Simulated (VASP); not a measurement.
HfTe2, 3 atoms in the cell. It takes space group P-3m1 (No. 164, trigonal). The conventional cell has a = 3.992 Å, b = 3.992 Å, c = 7.032 Å, α = 90.00°, β = 90.00°, γ = 120.00°. Hf (site symmetry -3m) is surrounded by 6 Te at 2.89 Å. Te (site symmetry 3m) is surrounded by 3 Hf at 2.89 Å. The cell is a database's computed one.

| Item | Value |
| --- | --- |
| Program | VASP 6.6.1 |
| Task | single point |
| Functional | PBE |
| Potentials or basis | VASP PAW PBE potentials, release 64 (Hf_pv, Te) |
| Cutoff | 520 eV |
| k mesh | 6 × 6 × 4 |
| Occupations | gaussian, width 0.1 eV |
| Spin | no spin polarisation |
| Dipole correction | no |
| Further INCAR settings | ALGO = Normal; EDIFF = 1e-07; NBANDS = 18 |

Potentials or basis: VASP PAW PBE potentials, release 64 (Hf_pv, Te).

Launch:

```console
$ cat potpaw_PBE.64/Hf_pv/POTCAR potpaw_PBE.64/Te/POTCAR > POTCAR
$ mpirun -np 1 vasp_std > vasp.out
```

Hardware: 1 thread of AMD EPYC 7R13 Processor (Zen 3), with other jobs on the host.

Problem. How long does it take, and how much memory?

Solution. Wall time 45 s on 1 thread of AMD EPYC 7R13 Processor (Zen 3) (shared host), peak memory 0.19 GiB. Counts: scf iterations 16, k points 24.
